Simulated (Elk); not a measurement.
# Response of BiSb to small distortions

```
Sb Bi
1.0
     2.22630    1.28535    3.97515
    -2.22630    1.28535    3.97515
     0.00000   -2.57070    3.97515
Sb Bi
1 1
Direct
  0.76803 0.76803 0.76803
  0.23197 0.23197 0.23197
```

Atom numbers follow the list: Sb1, Bi2.

The cell is the one relaxed in the Materials Project (mp-1227290), not relaxed further here; entries there can be hypothetical.

Spin–orbit coupling is left out, though it moves levels of the heavy atoms by tenths of an eV or more.

Level of theory: DFT, PBE, all-electron APW+lo, Dirac cores, scalar-relativistic bands (Elk 11.2.3 with local patches).

Numerical set-up: a Γ-centred 9×9×9 k mesh, Fermi–Dirac smearing of 0.0816 eV, R·Kmax = 8 on the mean sphere radius, lmax = 10, no spin polarisation; no run of a second program bears this one out, and levels, gaps and moments can depend on Elk's basis and start.

x, y and z are the Cartesian axes of the cell as listed; fractional coordinates follow a strain, and an engineering shear is twice the off-diagonal strain component.

Vzz stands for the principal value of largest size of the field-gradient tensor, whatever its axis.

Spin–orbit coupling is left out, which moves gradients at and beside heavy atoms by some per cent and at worst by a factor of two.

Q: With this change (atom 2 (Bi) moved by (0.0000, 0.0000, 0.1000) Å), what becomes of the field gradients?

A: Vzz in 10²¹ V/m²: Sb1 -4.23 → -1.74 (η = 0.00), Bi2 -3.03 → 0.08 (η = 0.00).

Of two timed runs behind this (inputs of 2 atoms), the shorter took 3.1 min of wall time and the longer 3.9 min, on one thread (processor not recorded).
